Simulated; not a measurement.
# TaSe2: relaxation

The input file (plane waves):

```yaml
crystal:
  lattice:
    - [3.418314, 0.0, 0.0]
    - [-1.709157, 2.96035, 0.0]
    - [0.0, 0.0, 12.666698]
  atoms:
    - { symbol: Ta, position: [0.0, 0.0, 0.25] }
    - { symbol: Ta, position: [0.0, 0.0, 0.75] }
    - { symbol: Se, position: [0.3333, 0.6667, 0.118] }
    - { symbol: Se, position: [0.6666, 0.3333, 0.618] }
    - { symbol: Se, position: [0.3333, 0.6667, 0.382] }
    - { symbol: Se, position: [0.6667, 0.3334, 0.882] }
  symmetry: { tolerance: 0.0003 }
kpoints:
  mp_grid: { grid: [11, 11, 3], shift: [0, 0, 0] }
magnetization:
  spin_polarized: false
scf:
  occupations: { method: fermi_dirac }
  lower_state_search: "off"
hamiltonian:
  pseudopotentials: { kind: paw }
  xc: r2scan
basis:
  ecutwfc: 500
  fft_grid_basis: typed
relax:
  max_steps: 60
output:
  forces: true
  stress: true
  eigenvalues: true
  bader: true
  populations: true
  elf: true
  write_potential: true
  volumetric_format: npy
  dos:
    e_range: [-12, 8]
    de: 0.05
    projected: { site_lists: { Se: [Se], Ta: [Ta] } }
  write_density: true
checkpoint:
  read: saved_state
```

Launch command:

```bash
dft run input.yaml --threads 2 --pin off --max-ram 2560MiB --backend cpu --events-out ev --progress --plain --runs-dir out
```

Origin of the cell: a database entry, scaled a little.

The smearing width isn't typed, so it takes its default of 0.1 eV.

The saved state is a converged single point of the same cell.

Output (shortened):

```
Warning: the atoms were moved onto the symmetric positions of the space group found under crystal.symmetry.tolerance 3.0e-4 (fractional; no operation is sought that the atoms, as they stand i […]
Warning: output.stress: scf.convergence.dr2_threshold = 1e-7 eV (the SCF's general default) is looser than the 6e-10 eV advised for a printed stress (1e-10 eV for each atom of the cell: 6). W […]
Pseudopotentials: kind: paw
Pseudopotential: Ta, paw, valence charge 13, recommended cutoff 500 eV (meta_gga), Ta.paw
Pseudopotential: Se, paw, valence charge 16, recommended cutoff 500 eV (meta_gga), Se.paw
Functional definition: r2SCAN
  exchange = r2scan_x(k0 = k0, k1 = k1, a1 = a1)
  correlation = r2scan_c
Crystal: 6 atoms, lattice volume = 128.179 Å³
Basis set: ecut = 500 eV, 3287 PW (Γ), exchange–correlation on 100×100×384 points (64 copies of the dense FFT grid, shifted against one another)
Bands: 54, of which v1, the nominal top of the filled ones, is band 45 counted from 1 (44 counted from 0)
[… 10 lines left out …]
Initial density: read from a saved state, or passed on in memory by an earlier SCF of this step, an earlier step, the calling program or the single point that the run made first
Functional: x = r2scan, c = r2scan; τ floored in thin density (d = 2e-4 eV/Å³)
SCF iter   1: F=-41806.709026 eV  HF=-41806.705770 eV  Δρ=1.11e-3  dr2=2.13e-4  dr2_τ=1.33e-3
SCF iter   2: F=-41806.709187 eV  HF=-41806.709212 eV  Δρ=1.22e-4  dr2=4.33e-5  dr2_τ=1.30e-6
SCF iter   3: F=-41806.709212 eV  HF=-41806.709212 eV  Δρ=5.26e-5  dr2=5.30e-6  dr2_τ=1.72e-7
SCF iter   4: F=-41806.709214 eV  HF=-41806.709213 eV  Δρ=1.83e-5  dr2=5.40e-7  dr2_τ=2.45e-8
SCF iter   5: F=-41806.709214 eV  HF=-41806.709214 eV  Δρ=8.67e-6  dr2=9.51e-8  dr2_τ=1.23e-8
relax step   1: F+E_penalty+E_count = -41806.709214 eV  Δ(F+E_penalty+E_count) = +0.000e0 eV  max|allowed force component| = 9.955e-2 eV/Å  Δτ_max = 0.0000 Å  (5 SCF iters, accepted)
relax step   2: F+E_penalty+E_count = -41806.705545 eV  Δ(F+E_penalty+E_count) = +3.669e-3 eV  max|allowed force component| = 2.065e-1 eV/Å  Δτ_max = 0.0174 Å  (5 SCF iters, dr2 threshold 6.19e-7 eV, rejected (line search))
relax step   3: F+E_penalty+E_count = -41806.710361 eV  Δ(F+E_penalty+E_count) = -1.147e-3 eV  max|allowed force component| = 1.005e-3 eV/Å  Δτ_max = 0.0058 Å  (6 SCF iters, accepted)
SCF 4 converged in 2 iterations: F = -41806.710361 eV  dr2 = 5.54e-9
SCF converged after 2 iterations
Free energy (F): -41806.710361 eV
Harris-Foulkes:  -41806.710361 eV  (|F-HF|=2.91e-11)
Internal energy: -41806.573587 eV  (E = F + TS)
E sigma→0 (E₀):  -41806.641974 eV
Entropy (-TS):   -0.136774 eV (-22.796 meV/atom)
Fermi energy:    11.518477 eV
--- Per-component energies (eV) ---
  E_band       = -1784.481066
  E_kinetic    = 1214.207134
  E_local      = -10966.092008  (includes V_loc(G=0)·N_el)
  E_nonlocal   = -2352.725602
  E_hartree    = 5280.412385
  E_xc         = -805.305739
  E_vxc        = -870.812625  (∫ρ·V_xc dr)
  E_paw        = -24545.513884  (= ΣΔE_a)
  E_vpaw       = 587.379723  (= ΣTr[D̂ρ^β])
  E_aug_tail   = -0.000669  (compensation charges beyond the density's cutoff)
  E_vtau       = 42.739698  (kinetic-family band-sum trace: ∫τ·v_τ [+ j·A + Jᵃ·Aᵃ] dr)
  E_ewald      = -9622.983562
  E_core_change = -8.571642  (= ΣΔE_core)
  E_smearing   = -0.136774  (= −TS)
  Σ components = -41806.710361   (vs F -41806.710361, Δ=0.00e0)
--- Forces (eV/Å), atoms counted from 1 ---
  atom   1  Ta     0.000000    -0.000000    -0.000000
  atom   2  Ta    -0.000000     0.000000     0.000000
  atom   3  Se     0.000000    -0.000000    -0.000939
  atom   4  Se    -0.000000     0.000000    -0.000939
  atom   5  Se     0.000000    -0.000000     0.000939
  atom   6  Se    -0.000000     0.000000     0.000939
  max |Σ_I F_I| component: 2.31e-18 eV/Å
--- Stress (GPa, compression-positive) ---
        3.859600       0.000000      -0.000000
       -0.000000       3.859600      -0.000000
       -0.000000      -0.000000       2.374565
  P = ⅓ Tr σ = 3.3646 GPa (33.646 kbar)
--- Relaxed structure (3 steps of the walk, 2 accepted, 0 SCFs on fresh bases) ---
  F+E_penalty+E_count = -41806.710361 eV   max|allowed force component| = 1.005e-3 eV/Å
  atoms:
    - { symbol: Ta, position: [-3.186e-17, -1.096e-17, 0.250000] }
    - { symbol: Ta, position: [-3.186e-17, -1.096e-17, 0.750000] }
    - { symbol: Se, position: [0.333333, 0.666667, 0.118458] }
    - { symbol: Se, position: [0.666667, 0.333333, 0.618458] }
    - { symbol: Se, position: [0.333333, 0.666667, 0.381542] }
    - { symbol: Se, position: [0.666667, 0.333333, 0.881542] }
--- Löwdin populations: 6 sites ---
  site symbol       q [e]
     0     Ta     12.4541
     1     Ta     12.4541
     2     Se     16.1794
     3     Se     16.1794
     4     Se     16.1794
     5     Se     16.1794
  spilling = 0.004159 (of n_electrons = 90.000000)
--- Bader charges: 6 sites ---
  site symbol  charge [e]  shift [e]
     0     Ta      1.6258     0.0058
     1     Ta      1.6258     0.0058
     2     Se     -0.8129     0.0029
     3     Se     -0.8129     0.0029
     4     Se     -0.8129     0.0029
     5     Se     -0.8129     0.0029
  estimated error of the sums over rays = 7.7e-4 e
```

The starting structure.

Space group P6_3/mmc (No. 194); the run's cell has a = 3.418 Å, b = 3.418 Å, c = 12.667 Å, α = 90.00°, β = 90.00°, γ = 120.00°. Shortest distances: Se–Ta 2.59 Å, Se–Se 3.34 Å, Ta–Ta 3.42 Å.

After:

Space group P6_3/mmc (No. 194); the run's cell has a = 3.418 Å, b = 3.418 Å, c = 12.667 Å, α = 90.00°, β = 90.00°, γ = 120.00°. Shortest distances: Se–Ta 2.58 Å, Se–Se 3.33 Å, Ta–Ta 3.42 Å.

```
Free energy lowered by  : 0.2 meV/atom
Final pressure          : 3.36 GPa
Relaxation steps listed : 3
Gap on the mesh         : none (metal)
```

Caveats: no moments, though an odd count or open d shells may carry them; no spin-orbit coupling, though heavy elements are present; the SCF threshold is looser than advised for a stress; the relaxation held the start's symmetry, so the end may be a saddle point.

The run took 160 s of wall time on 2 CPU thread(s) of a shared host, from a saved density.
